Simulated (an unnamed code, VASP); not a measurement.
**Two plane-wave programs on SiRu**

```xyz
2
Lattice="2.9095 0.0000 0.0000 0.0000 2.9095 0.0000 0.0000 0.0000 2.9095" Properties=species:S:1:pos:R:3 pbc="T T T"
Si    1.4548    1.4548    1.4548
Ru    0.0000    0.0000    0.0000
```

The cell comes from a database or a generator and needn't be the stable form of this composition.

Alike in both runs: functional PBEsol; k mesh 14 × 14 × 14; occupations gaussian, width 0.1 eV; no spin polarisation.

The unnamed code relaxed the structure, and its values are those at the end. VASP's run is a single point on that final structure, the one shown.

|  | VASP | unnamed code |
| --- | --- | --- |
| version | VASP 6.6.1 | unnamed code |
| potentials or method | VASP PAW PBE potentials, release 64 (Si, Ru_pv) | scalar-relativistic, plane waves, PAW |
| plane-wave cutoff (eV) | 520 | 420 |
| valence electrons in the cell | 18 | 20 |

The unnamed code gave:

| Item | Value |
| --- | --- |
| gap on the k mesh at the Fermi level (eV) | none |
| pressure (GPa) | 0.0 |

Task: Estimate VASP's values.

Result: gap on the k mesh at the Fermi level (eV): none; pressure (GPa): 0.2.

A gap of «none» marks a metal or a gap that the smearing closes. The two sets of potentials don't hold the same shells in valence.

Caveats: the PAW data sets were made with another functional, which shifts forces and pressure a little (VASP).

How long it took:

|  | unnamed code | VASP |
| --- | --- | --- |
| wall time | 12 s | not given |
| run on | 1 thread | 1 core |
| processor | Intel Xeon Platinum 8375C (Ice Lake) | Intel Xeon 6975P-C (Granite Rapids) |
| launch command | `dft run input.yaml --threads 1 --pin off --max-ram 2560MiB --backend cpu --events-out ev --progress --plain --runs-dir out` | `mpirun -np 1 vasp_std > vasp.out` |

Each run was timed once on a shared host, so it is rough. The unnamed code's time covers its whole relaxation, of 4 steps. The unnamed code was a development build. These times show the scale of the cost.
